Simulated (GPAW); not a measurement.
# SiTe2 (P-3m1) in GPAW: tuning density mixer

Aim: find the choice of density mixer that runs SiTe2 fastest, at PBE. This setting moves, with any that are tied to it; all else stays.

Program: GPAW 26.7.0. These are calculated values, not measurements. Logs are shortened: lines on timing, memory, paths and dates and some standing lists are left out, and cuts for length are marked. The log counts tension as positive stress, the text compression.

## Step 1: The structure

It takes space group P-3m1 (No. 164, trigonal). The conventional cell has a = 3.800 Å, b = 3.800 Å, c = 7.079 Å, α = 90.00°, β = 90.00°, γ = 120.00°. Te (site symmetry 3m) has 3 Si at 2.72 Å as nearest neighbours. Si (site symmetry -3m) has 6 Te at 2.72 Å as nearest neighbours.

The cell comes from a database or a generator and needn't be the stable form of this composition.

## Step 2: With density mixer default

File run.py:

```python
from ase import Atoms
from ase.dft.bandgap import bandgap
from ase.io import write
from ase.units import GPa
from gpaw import GPAW, PW

atoms = Atoms(['Te', 'Te', 'Si'],
              cell=[[3.8004703723, 0.0, 0.0],
                    [-1.9002351861, 3.2913038887, 0.0],
                    [0.0, 0.0, 7.0790864]],
              scaled_positions=[[0.6666666667, 0.3333333333, 0.2265916],
                                [0.3333333333, 0.6666666667, 0.7734084],
                                [0.0, 0.0, 0.0]],
              pbc=True)

calc = GPAW(mode=PW(600),
            xc='PBE',
            kpts={'size': (6, 6, 3), 'gamma': True},
            occupations={'name': 'fermi-dirac', 'width': 0.05},
            nbands=17,
            convergence={'density': 1e-05, 'energy': 1e-05},
            maxiter=100,
            txt='gpaw.txt')
atoms.calc = calc
energy = atoms.get_potential_energy()
forces = atoms.get_forces()
stress = atoms.get_stress()
calc.write('gs.gpw')
write('result.traj', atoms)
print(f'Energy: {energy:.6f} eV')
print('Forces (eV/A):')
print(forces.round(4))
print('Stress (GPa):', (stress / GPa).round(3))
print('Fermi level:', round(calc.get_fermi_level(), 4), 'eV')
print(f'Gap: {bandgap(calc)[0]:.4f} eV, direct: {bandgap(calc, direct=True)[0]:.4f} eV')
```

Potentials or basis: GPAW PAW data sets (gpaw-data 1.2.1), pw.

Launch:

```console
> OMP_NUM_THREADS=1 python run.py
```

Wall time 25 s (1 thread of Arm Neoverse N1, host not shared); peak memory 0.17 GiB.

Results (log left out):

- Free energy: -11.6912 eV
- Pressure: 0.4 GPa
- Largest force: 0.183 eV/Å
- Band gap on the k mesh: none (metal or under the smearing width)

## Step 3: With density mixer pulay

run.py, as its differences from that of step 2:

```diff
@@ -21,2 +21,3 @@
             convergence={'density': 1e-05, 'energy': 1e-05},
+            mixer={'backend': 'pulay'},
             maxiter=100,
```

Potentials or basis: GPAW PAW data sets (gpaw-data 1.2.1), pw.

Launch:

```console
> OMP_NUM_THREADS=1 python run.py
```

Wall time 31 s (1 thread of Arm Neoverse N1, host not shared); peak memory 0.17 GiB.

Results (log left out):

```
Free energy            : -11.6912 eV
Pressure               : 0.4 GPa
Largest force          : 0.183 eV/Å
Band gap on the k mesh : none (metal or under the smearing width)
```

## Step 4: With density mixer pulay beta=0.02 nmaxold=8 weight=100.0

run.py, as its differences from that of step 3:

```diff
@@ -21,3 +21,3 @@
             convergence={'density': 1e-05, 'energy': 1e-05},
-            mixer={'backend': 'pulay'},
+            mixer={'backend': 'pulay', 'beta': 0.02, 'nmaxold': 8, 'weight': 100.0},
             maxiter=100,
```

Launch:

```console
> OMP_NUM_THREADS=1 python run.py
```

Run time: 37 s. Hardware: 1 thread of Arm Neoverse N1, host not shared; peak memory 0.17 GiB.

Results (log left out):

- Free energy: -11.6912 eV
- Pressure: 0.4 GPa
- Largest force: 0.183 eV/Å
- Band gap on the k mesh: none (metal or under the smearing width)

## Step 5: With density mixer pulay beta=0.25 nmaxold=5 weight=1.0

run.py, as its differences from that of step 4:

```diff
@@ -21,3 +21,3 @@
             convergence={'density': 1e-05, 'energy': 1e-05},
-            mixer={'backend': 'pulay', 'beta': 0.02, 'nmaxold': 8, 'weight': 100.0},
+            mixer={'backend': 'pulay', 'beta': 0.25, 'nmaxold': 5, 'weight': 1.0},
             maxiter=100,
```

Launch:

```console
> OMP_NUM_THREADS=1 python run.py
```

It took 28 s on 1 thread of Arm Neoverse N1, host not shared; peak memory 0.17 GiB.

The run converged. Its results:

```yaml
Free_energy: -11.6912 eV
Pressure: 0.4 GPa
Largest_force: 0.184 eV/Å
Band_gap_on_the_k_mesh: none (metal or under the smearing width)
```

## Step 6: With density mixer msr1 nmaxold=20

run.py, as its differences from that of step 5:

```diff
@@ -21,3 +21,3 @@
             convergence={'density': 1e-05, 'energy': 1e-05},
-            mixer={'backend': 'pulay', 'beta': 0.25, 'nmaxold': 5, 'weight': 1.0},
+            mixer={'backend': 'msr1', 'nmaxold': 20},
             maxiter=100,
```

Potentials or basis: GPAW PAW data sets (gpaw-data 1.2.1), pw.

Launch:

```console
> OMP_NUM_THREADS=1 python run.py
```

Wall time 25 s (1 thread of Arm Neoverse N1, host not shared); peak memory 0.18 GiB.

The run converged. Its results:

* Free energy: -11.6912 eV
* Pressure: 0.4 GPa
* Largest force: 0.183 eV/Å
* Band gap on the k mesh: none (metal or under the smearing width)

## Step 7: With density mixer msr1 beta=0.15

run.py, as its differences from that of step 6:

```diff
@@ -21,3 +21,3 @@
             convergence={'density': 1e-05, 'energy': 1e-05},
-            mixer={'backend': 'msr1', 'nmaxold': 20},
+            mixer={'backend': 'msr1', 'beta': 0.15},
             maxiter=100,
```

Launch:

```console
> OMP_NUM_THREADS=1 python run.py
```

It took 23 s on 1 thread of Arm Neoverse N1, host not shared; peak memory 0.17 GiB.

It converged, with:

| Quantity | Value |
| --- | --- |
| Free energy | -11.6912 eV |
| Pressure | 0.4 GPa |
| Largest force | 0.183 eV/Å |
| Band gap on the k mesh | none (metal or under the smearing width) |

## Step 8: With density mixer pulay beta=0.15 nmaxold=20 weight=50.0

run.py, as its differences from that of step 7:

```diff
@@ -21,3 +21,3 @@
             convergence={'density': 1e-05, 'energy': 1e-05},
-            mixer={'backend': 'msr1', 'beta': 0.15},
+            mixer={'backend': 'pulay', 'beta': 0.15, 'nmaxold': 20, 'weight': 50.0},
             maxiter=100,
```

Launch:

```console
> OMP_NUM_THREADS=1 python run.py
```

Run time: 29 s. Hardware: 1 thread of Arm Neoverse N1, host not shared; peak memory 0.18 GiB.

It converged, with:

* Free energy: -11.6912 eV
* Pressure: 0.4 GPa
* Largest force: 0.183 eV/Å
* Band gap on the k mesh: none (metal or under the smearing width)

## Step 9: With density mixer msr1 weight=1.0

run.py, as its differences from that of step 8:

```diff
@@ -21,3 +21,3 @@
             convergence={'density': 1e-05, 'energy': 1e-05},
-            mixer={'backend': 'pulay', 'beta': 0.15, 'nmaxold': 20, 'weight': 50.0},
+            mixer={'backend': 'msr1', 'weight': 1.0},
             maxiter=100,
```

Potentials or basis: GPAW PAW data sets (gpaw-data 1.2.1), pw.

Launch:

```console
> OMP_NUM_THREADS=1 python run.py
```

Wall time 27 s (1 thread of Arm Neoverse N1, host not shared); peak memory 0.17 GiB.

It converged, with:

* Free energy: -11.6912 eV
* Pressure: 0.4 GPa
* Largest force: 0.184 eV/Å
* Band gap on the k mesh: none (metal or under the smearing width)

## Step 10: With density mixer msr1 weight=100.0 beta=0.02

run.py, as its differences from that of step 9:

```diff
@@ -21,3 +21,3 @@
             convergence={'density': 1e-05, 'energy': 1e-05},
-            mixer={'backend': 'msr1', 'weight': 1.0},
+            mixer={'backend': 'msr1', 'weight': 100.0, 'beta': 0.02},
             maxiter=100,
```

Potentials or basis: GPAW PAW data sets (gpaw-data 1.2.1), pw.

Launch:

```console
> OMP_NUM_THREADS=1 python run.py
```

gpaw.txt:

```text
__  _  _
 | _ |_)|_||  |
 |__||  | ||/\| - 26.7.0

Input parameters:
  mode=PW(ecut=600.0),
  convergence={'density': 1e-05, 'energy': 1e-05},
  kpts=MonkhorstPack(size=(6, 6, 3), gamma=True),
  maxiter=100,
  mixer=MSR1(name='msr1', nmaxold=10, beta=0.02, reg=0.005, gb_scale=1.0, max_A=0.75, trust_scale=1.0, soft_lim=4.0, hard_lim=6.0, weight=100.0, sigma=0.015, g_ss=None),
  nbands=17,
  occupations=Occupations(name='fermi-dirac', width=0.05),
  xc=XC(name='PBE')

Diagonalizing LCAO Hamiltonian
Converting LCAO to pw mode

        Te

            Te

       Si

Atoms  # Å, Bohr magnetons
|   | symbol |         x |        y |        z |    initial magnetic moments |
|---|--------|-----------|----------|----------|-----------------------------|
| 0 |     Te |  1.900235 | 1.097101 | 1.604062 | ( 0.0000,  0.0000,  0.0000) |
| 1 |     Te | -0.000000 | 2.194203 | 5.475025 | ( 0.0000,  0.0000,  0.0000) |
| 2 |     Si |  0.000000 | 0.000000 | 0.000000 | ( 0.0000,  0.0000,  0.0000) |

Unit cell  # Å
| periodic |         x |        y |        z |  lengths |     angles |
|----------|-----------|----------|----------|----------|------------|
|      yes |  3.800470 | 0.000000 | 0.000000 | 3.800470 |  90.000000 |
|      yes | -1.900235 | 3.291304 | 0.000000 | 3.800470 |  90.000000 |
|      yes |  0.000000 | 0.000000 | 7.079086 | 7.079086 | 120.000000 |

Number of symmetries: 12
Symmetry operations  # r_c * U_cc + t_c -> r_c
|    | kind |            matrix            |
|----|------|------------------------------|
|  0 |  σ   |  1, 1, 0,  0,-1, 0,  0, 0, 1 |
|  1 |  S6  |  1, 1, 0, -1, 0, 0,  0, 0,-1 |
|  2 |  E   |  1, 0, 0,  0, 1, 0,  0, 0, 1 |
|  3 |  C2  |  1, 0, 0, -1,-1, 0,  0, 0,-1 |
|  4 |  C2  |  0, 1, 0,  1, 0, 0,  0, 0,-1 |
|  5 |  C3  |  0, 1, 0, -1,-1, 0,  0, 0, 1 |
|  6 |  S6  |  0,-1, 0,  1, 1, 0,  0, 0,-1 |
|  7 |  σ   |  0,-1, 0, -1, 0, 0,  0, 0, 1 |
|  8 |  σ   | -1, 0, 0,  1, 1, 0,  0, 0, 1 |
|  9 |  i   | -1, 0, 0,  0,-1, 0,  0, 0,-1 |
| 10 |  C3  | -1,-1, 0,  1, 0, 0,  0, 0, 1 |
| 11 |  C2  | -1,-1, 0,  0, 1, 0,  0, 0,-1 |

BZ-sampling:
  Number of BZ points: 108
  Number of IBZ points: 17

  Monkhorst-Pack size: [6, 6, 3]
  Monkhorst-Pack shift: [0.08333333333333333, 0.08333333333333333, 0.0]

K-points  # in reciprocal-cell coordinates
|     |                                coordinates |     weight |
|-----|--------------------------------------------|------------|
|   0 | (  0.00000000,   0.00000000,   0.00000000) | 0.00925926 |
|   1 | (  0.00000000,   0.00000000,   0.33333333) | 0.01851852 |
|   2 | (  0.16666667,   0.00000000,  -0.33333333) | 0.05555556 |
|   3 | (  0.16666667,   0.00000000,   0.00000000) | 0.05555556 |
|   4 | (  0.16666667,   0.00000000,   0.33333333) | 0.05555556 |
|   5 | (  0.33333333,  -0.16666667,   0.00000000) | 0.05555556 |
|   6 | (  0.33333333,  -0.16666667,   0.33333333) | 0.11111111 |
|   7 | (  0.33333333,   0.00000000,  -0.33333333) | 0.05555556 |
|   8 | (  0.33333333,   0.00000000,   0.00000000) | 0.05555556 |
|   9 | (  0.33333333,   0.00000000,   0.33333333) | 0.05555556 |
| ... |                                            |            |
|  16 | (  0.50000000,   0.50000000,   0.33333333) | 0.05555556 |

Plane wave coefficients: 2971
Cutoff: 600.0 eV

Spin-components: 1 (collinear spins)
Bands:           17
Projectors:      15
Spin-degeneracy: 2
Datatype:        complex128

Parallelization:
  kpt:    1
  domain: 1
  band:   1

Density:
  Valence electrons: 16.0
  Components: 1
  Grid points: [24 24 40]
  Charge: 0.0  # |e|

Potential:
  Grid points: [24 24 40]

species:
  Te:
    name:    Tellurium
    Z:       52.0
    valence: 6
    core:    46
    charge:  0.0  # [|e|]
    compensation charges:
      type: gauss
      rc: 0.36  # [Å]
      lmax: 2
    cutoffs:
      filter: 2.09  # [Å]
      core: 3.17  # [Å]
    projectors
    | kind |    occ | energy [eV] | rcut [Å] |
    |------|--------|-------------|----------|
    |   5s |  2.000 |     -15.089 |    1.180 |
    |   5p |  4.000 |      -5.955 |    1.196 |
    |    s |        |      12.123 |    1.180 |
    |    p |        |      21.256 |    1.196 |
    |    d |        |       0.000 |    1.238 |

    Using partial waves for Te as LCAO basis

  Si:
    name:    Silicon
    Z:       14.0
    valence: 4
    core:    10
    charge:  0.0  # [|e|]
    compensation charges:
      type: gauss
      rc: 0.33  # [Å]
      lmax: 2
    cutoffs:
      filter: 1.86  # [Å]
      core: 2.06  # [Å]
    projectors
    | kind |    occ | energy [eV] | rcut [Å] |
    |------|--------|-------------|----------|
    |   3s |  2.000 |     -10.812 |    1.058 |
    |   3p |  2.000 |      -4.081 |    1.058 |
    |    s |        |      16.399 |    1.058 |
    |    p |        |      23.130 |    1.058 |
    |    d |        |       0.000 |    1.058 |

    Using partial waves for Si as LCAO basis

Reference energy: -377467.711118  # eV

eigensolver:
  PPCG
  Converge bands: occupied
  niter=2

density mixing:
  MSR1-Mixer
  Pratt-step length: 0.02
  Maximum mixing coefficient: 0.75
  Old densities: 10
  SVD Regularization: 0.005
  Good broyden scale: 1.0
  Trust region scale: 1.0
  Backstep threshold: 4.0
  History deletion threshold: 6.0
  Fourier metric: weight=100.0, sigma=0.015

occupation numbers:
  Fermi-Dirac:
    width: 0.0500  # eV

poisson solver:
  ecut: 4800.0  # eV

xc functional:
  name: PBE with 2 nearest neighbor stencil

convergence criteria:
- Maximum integral of absolute [dens]ity change: 1e-05 electrons / valence electron
- Maximum [total energy] change in last 3 cyles: 1e-05 eV / valence electron
- Maximum integral of absolute [eigenst]ate change: 4e-08 eV^2 / valence electron
maximum number of iterations: 100

SCF iterations
|iter     | |      energy | eigst |  dens |
|---------|-|-------------|-------|-------|
|iter:   1| |  -11.707203 | -0.13 |       |
|iter:   2| |  -11.715564 | -2.10 | -1.15 |
|iter:   3| |  -11.686160 | -2.94 | -1.17 |
|iter:   4| |  -11.682062 | -3.38 | -1.57 |
|iter:   5| |  -11.684142 | -4.52 | -2.05 |
|iter:   6| |  -11.684301 | -5.02 | -2.47 |
|iter:   7| |  -11.684278c| -5.70 | -2.87 |
|iter:   8| |  -11.684280c| -6.95 | -3.67 |
|iter:   9| |  -11.684281c| -7.91c| -4.26 |
|iter:  10| |  -11.684281c| -7.99c| -4.95 |
|iter:  11| |  -11.684281c| -8.80c| -5.57c|

Converged in 11 steps
Energy contributions relative to reference atoms: (reference = -377467.711118)

Energy contributions:
  Kinetic:          17.051330
  Coulomb:         -15.769928
  Zero:              0.269013
  External:          0.000000
  Xc:              -13.227741
  Entropy:          -0.013910
  Spinorbit:         0.000000
  ----------------------------
  Free energy:     -11.691236
  Extrapolated:    -11.684281

dipole moment: (-4.137186, -7.165817, -15.412566)  # |e|*Ang

Fermi level: 5.292
Eigenvalues  # (at kpt = [0.000, 0.000, 0.000])
| band index |      eig [eV] | occ [0-2] |
|------------|---------------|-----------|
|          0 |        -8.172 |     2.000 |
|          1 |        -6.206 |     2.000 |
|          2 |        -1.126 |     2.000 |
|          3 |         4.266 |     2.000 |
|          4 |         4.587 |     2.000 |
|          5 |         4.587 |     2.000 |
[... 9 lines left out ...]
|         15 |        13.365 |     0.000 |
|         16 |        13.598 |     0.000 |

No gap
No difference between direct/indirect transitions

Forces  # eV/Ang
|       x |        y |        z |
|---------|----------|----------|
| 0.00000 | -0.00000 |  0.18340 |  # Te   0
| 0.00000 |  0.00000 | -0.18340 |  # Te   1
| 0.00000 | -0.00000 |  0.00000 |  # Si   2

Stress tensor  # eV/Ang^3
|         x |         y |         z |
|-----------|-----------|-----------|
| -0.000440 |  0.000000 |  0.000000 |
|  0.000000 | -0.000440 |  0.000000 |
|  0.000000 | -0.000000 | -0.007511 |

# Writing to gs.gpw (mode='')
```

stdout:

```text
Energy: -11.684281 eV
Forces (eV/A):
[[ 0.     -0.      0.1834]
 [ 0.      0.     -0.1834]
 [ 0.     -0.      0.    ]]
Stress (GPa): [-0.07  -0.07  -1.203  0.     0.     0.   ]
Fermi level: 5.2921 eV
Gap: 0.0000 eV, direct: 0.0000 eV
```

Wall time 28 s (1 thread of Arm Neoverse N1, host not shared); peak memory 0.17 GiB.

Results:

* Free energy: -11.6912 eV
* Pressure: 0.4 GPa
* Largest force: 0.183 eV/Å
* Band gap on the k mesh: none (metal or under the smearing width)

## Step 11: Result

| density mixer | energy less the last converged row (meV/atom) | SCF cycles | wall time (s) | peak memory (GiB) |
| --- | --- | --- | --- | --- |
| default | 0.00 | 10 | 25 | 0.17 |
| pulay | 0.00 | 13 | 31 | 0.17 |
| pulay beta=0.02 nmaxold=8 weight=100.0 | 0.00 | 15 | 37 | 0.17 |
| pulay beta=0.25 nmaxold=5 weight=1.0 | 0.00 | 11 | 28 | 0.17 |
| msr1 nmaxold=20 | 0.00 | 10 | 25 | 0.18 |
| msr1 beta=0.15 | 0.00 | 9 | 23 | 0.17 |
| pulay beta=0.15 nmaxold=20 weight=50.0 | 0.00 | 12 | 29 | 0.18 |
| msr1 weight=1.0 | 0.00 | 10 | 27 | 0.17 |
| msr1 weight=100.0 beta=0.02 | 0.00 | 11 | 28 | 0.17 |

Fastest here: msr1 beta=0.15 (23 s), level within noise with default, msr1 nmaxold=20, msr1 weight=1.0; slowest of those that converged: pulay beta=0.02 nmaxold=8 weight=100.0 (37 s). These are single runs, one after another on one machine, so differences under about a fifth mean little.

Caveats: this functional lacks dispersion, which binds the layers, so the pressure and a relaxed spacing across them are unreliable.
